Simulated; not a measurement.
## A run on WS$_{2}$ that went wrong

Someone meant to compute WS$_{2}$ with PBE, plane waves and PAW and wrote this input. Its settings were carried over from an input for a code that works in rydberg.

```yaml
crystal:
  lattice:
    - [3.1829541699, 0.0, 0.0]
    - [-1.591477085, 2.7565191702, 0.0]
    - [0.0, 0.0, 28.53221786]
  atoms:
    - { symbol: W, position: [0.6666666667, 0.3333333333, 0.65928643] }
    - { symbol: W, position: [0.3333333333, 0.6666666667, 0.88553378] }
    - { symbol: W, position: [0.3333333333, 0.6666666667, 0.43436168] }
    - { symbol: S, position: [0.6666666667, 0.3333333333, 0.94018573] }
    - { symbol: S, position: [0.6666666667, 0.3333333333, 0.48903042] }
    - { symbol: S, position: [0.3333333333, 0.6666666667, 0.71395221] }
    - { symbol: S, position: [0.6666666667, 0.3333333333, 0.83084828] }
    - { symbol: S, position: [0.6666666667, 0.3333333333, 0.37971025] }
    - { symbol: S, position: [0.3333333333, 0.6666666667, 0.60462521] }
basis:
  ecutwfc: 40
kpoints:
  mp_grid: { grid: [12, 12, 1] }
hamiltonian:
  xc: pbe
scf:
  occupations: { method: gaussian, width: 0.02 }
  max_iter: 61
output:
  forces: true
  stress: true
  eigenvalues: true
```

Command:

```bash
dft run input.yaml --threads 2 --pin off --max-ram 5120MiB --backend cpu --events-out ev --progress --plain --runs-dir out
```

From the log (HF is the Harris–Foulkes energy, dr2 the density residual in eV):

```text
Warning: basis.ecutwfc = 40 eV is below the records' recommended 420 eV, and the density's cutoff is lower with it unless basis.ecutrho_ratio is high enough to keep the records' density cutoff: compare with a run at a higher cutoff
Pseudopotential: W, paw, valence charge 14, recommended cutoff 420 eV (normal)
Pseudopotential: S, paw, valence charge 6, recommended cutoff 420 eV (normal)
Crystal: 9 atoms, lattice volume = 250.338 Å³
Basis set: ecut = 40 eV, 155 PW (Γ), exchange–correlation on 16×16×120 points (8 copies of the dense FFT grid, shifted against one another)
Bands: 48, of which v1, the nominal top of the filled ones, is band 39 counted from 1 (38 counted from 0)
Symmetry: 6 space group operations
Space group: P3m1 (ITA 156), of the structure as read, at distance tolerance 6.3e-5 Å
k-points: 19 of 144 (time reversal used)
Initial density: superposition of atomic densities, corrected by the library's trained network
SCF iter   1: HF=-35817.554123 eV  Δρ=4.29e-1  dr2=7.78e2
SCF iter   2: HF=-35401.803281 eV  Δρ=1.29e-1  dr2=4.37e2
SCF iter   3: HF=-35353.341960 eV  Δρ=6.30e-2  dr2=2.67e1
SCF iter   4: HF=-35343.473957 eV  Δρ=1.39e-2  dr2=4.44e0
   ...
automatic band count: iteration 5 solves 47 bands in place of 48: the levels show a gap, and the empty bands left out lie too high to hold charge; the band table lists the bands solved (type scf.n_extra_bands for more)
automatic band count: iteration 11 solves 48 bands in place of 47: the levels no longer show a gap clear of their residuals, so the SCF keeps every band
SCF iter  15: HF=-35342.951788 eV  Δρ=1.56e-4  dr2=2.46e-4
SCF iter  16: HF=-35342.951753 eV  Δρ=7.40e-6  dr2=4.73e-7
SCF iter  17: F=-35342.951753 eV  HF=-35342.951753 eV  Δρ=2.42e-6  dr2=8.09e-8
SCF 1 converged in 17 iterations: F = -35342.951753 eV  dr2 = 8.09e-8
SCF converged after 17 iterations
Free energy (F): -35342.951753 eV
E sigma→0 (E₀):  -35342.951250 eV
Entropy (-TS):   -0.001005 eV (-0.112 meV/atom)
Fermi energy:    9.706111 eV
--- Forces (eV/Å), atoms counted from 1 ---
  atom   1  W     -0.00000000     0.00000000     0.03004847
  atom   2  W     -0.00000000     0.00000000    -1.46542363
  atom   3  W      0.00000000    -0.00000000     1.50538168
  atom   4  S      0.00000000    -0.00000000     8.06344829
  atom   5  S      0.00000000    -0.00000000     7.29824333
  atom   6  S      0.00000000    -0.00000000     6.92322911
  atom   7  S     -0.00000000     0.00000000    -7.35694466
  atom   8  S     -0.00000000     0.00000000    -8.00258455
  atom   9  S     -0.00000000     0.00000000    -6.74449316
--- Stress (GPa, compression-positive) ---
      -45.423714       0.000000      -0.000000
        0.000000     -45.423714       0.000000
       -0.000000       0.000000      22.570970
  P = ⅓ Tr σ = -22.7588 GPa (-227.588 kbar)
```

**Question.** The run converged, but its numbers aren't those of the intended crystal and state. Why?

**Answer.** The fault is a cutoff meant in rydberg typed as eV. A bare number is read in eV; 1 Ry is 13.606 eV. The cure is a cutoff in eV, here the recommended one.

Fix (which also takes the iteration limit of the reference run):

```diff
 basis:
-  ecutwfc: 40
+  ecutwfc: 420
 scf:
-  max_iter: 61
```

With the mended input the run converges and gives a pressure of 1.24 GPa, a largest force of 0.266 eV/Å, a gap on the mesh of 1.34 eV. The faulty run's energy lay 137 eV per atom higher.

The mended run took 25 s on 2 threads of Intel(R) Xeon(R) Processor @ 2.50GHz (Skylake/Cascade Lake), on a shared host, peak memory 0.58 GiB.

This form isn't the usual stable structure of the compound.